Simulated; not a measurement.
# Y on a Cd site in CdTe, calculated

Level of theory: PBEsol, collinear spin where a state has unpaired electrons to hold, scalar-relativistic; plane waves to 420 eV (PAW set soft_2), k-mesh 2×2×2 shifted by half a step.

The relaxed host crystal (Kohn–Sham gap 0.65 eV over the whole zone):

```
Cd Te
1.0
     0.00000    3.24554    3.24554
     3.24554    0.00000    3.24554
     3.24554    3.24554    0.00000
Cd Te
1 1
Direct
  0.00000 0.00000 0.00000
  0.25000 0.25000 0.25000
```

Supercell of 32 atoms, rows of the matrix [[-1,3,-1],[3,-1,-1],[-1,-1,-1]] times the cell vectors; Y on a Cd site at (0.000, 0.000, 0.000) in fractions of the cell above. Atoms are relaxed at the host's cell; charged cells sit in a uniform background.

Distances from the Y atom (Å), by shell of the perfect crystal:

```csv
shell,perfect crystal,charge +1,charge 0
4 Te,2.81,2.93,2.92
```

| charge | moment of the cell (μB) | moment on Y (μB) | gap of the cell on the mesh (eV) | carriers |
| --- | --- | --- | --- | --- |
| +1 | 0.00 | 0.00 | 2.24 | none in the bands |
| 0 | 0.00 | 0.00 | 0.00 | in a band of the host or near its edge |

On this mesh the host's own supercell has a gap of 2.28 eV.

At charge 0 a carrier lies in a band of the host or at its edge (levels aligned by the semicore states), so it isn't shown to be bound to the defect (semilocal functionals spread carriers too far and can miss a bound one), and no level is taken from that state.

**Question.** Where are the charge-transition levels, and which charge is stable?

**Answer.** No transition between neighbouring charges can be given. At the conduction band bottom the charges +1 and 0 tie once band filling is counted. Lowest charge for a Fermi level at the valence band top: +1, at mid gap: +1 (among the charges +1, 0). With the Fermi level at the valence band top the state +1 costs -1.95 eV, and -1.63 eV with the Fermi level at mid gap, which lies 0.32 eV above the valence band top; atoms are taken from and to the elements' standard states, where compounds of them would form first, so a negative cost isn't reached.

No formation energy is given for the neutral state, since the neutral cell holds a carrier in a band.

Relaxed cell at charge +1:

```
CdTe Y_Cd charge 1
1.0
     6.4911   -6.4911    6.4911
    -6.4911    6.4911    6.4911
    -6.4911   -6.4911   -6.4911
Y Cd Te
1 15 16
Direct
  0.2500 0.2500 0.5000
  0.5054 0.2500 0.2487
  0.7500 0.2500 0.0000
  0.9987 0.5054 0.5000
  0.2500 0.5054 0.2487
  0.9987 0.2500 0.7554
  0.7500 0.7500 0.5000
  0.5013 0.5013 0.0067
  0.7567 0.5013 0.7513
  0.9946 0.7433 0.2446
  0.5054 0.9987 0.5000
  0.2500 0.7500 0.0000
  0.7433 0.9946 0.2446
  0.5013 0.7567 0.7513
  0.9946 0.9946 0.9933
  0.2500 0.9987 0.7554
  0.2500 0.9893 0.5000
  0.4982 0.9993 0.2493
  0.7511 0.0018 0.0011
  0.9893 0.2500 0.5000
  0.2500 0.2500 0.2393
  0.9993 0.9993 0.7482
  0.7489 0.5007 0.5000
  0.5007 0.2500 0.9989
  0.7489 0.2500 0.7507
  0.9993 0.4982 0.2493
  0.5007 0.7489 0.5000
  0.2500 0.5007 0.9989
  0.7511 0.7511 0.2518
  0.5107 0.5107 0.7607
  0.0018 0.7511 0.0011
  0.2500 0.7489 0.7507
```

Caveats: at charge 0: net starting moment lost, the odd electron ends without a moment, so a state with one unpaired electron may lie lower; semilocal functionals make gaps too small, which shifts levels too; small supercell, so energies and levels can be off by tenths of an eV; the atoms kept the symmetry of the start, so a distorted state could lie lower; the program doubts the potential alignment, as is usual in cells this small.

Yttrium on the cadmium site behaves as a donor: it brings one valence electron more than the divalent cation it replaces. In the +1 state this leaves Y(III) with an empty 4d shell, which accounts for the zero moment. The cell's gap of 2.24 eV, close to the host's 2.28 eV on the same mesh, gives no sign of a deep defect level, so the empty Y 4d states probably lie within the conduction bands. Adding the electron barely alters the Y–Te distance, from 2.93 to 2.92 Å, as expected if it enters a delocalised, largely Cd 5s-derived state rather than a Y 4d orbital.

The outward relaxation from 2.81 Å occurs despite the higher cation charge. It probably reflects the size of yttrium, which usually prefers more than four chalcogen neighbours and is cramped on a tetrahedral site. The results support donor character, but not efficient n-type doping, since compensation by native acceptors such as cadmium vacancies, alone or paired with yttrium, was not examined.

Cost: 6 of the runs behind this took 1.7 s to 6.7 min of wall time each (median 16 s), on 8 threads of Arm Neoverse V2. For example: PBEsol cell relaxation (2 atoms), 3.5 s; PBEsol phonon run, 11 s; PBEsol single point (32 atoms), 21 s; PBEsol relaxation (2 runs, 32 atoms), 57 s to 6.7 min each. Launch command: `dft run input.yaml --threads 8 --pin off --max-ram 16384MiB --backend cpu --events-out ev --progress --plain --runs-dir out`. Each time covers all that its run computed. The machines were shared with other jobs. The program was a development build.
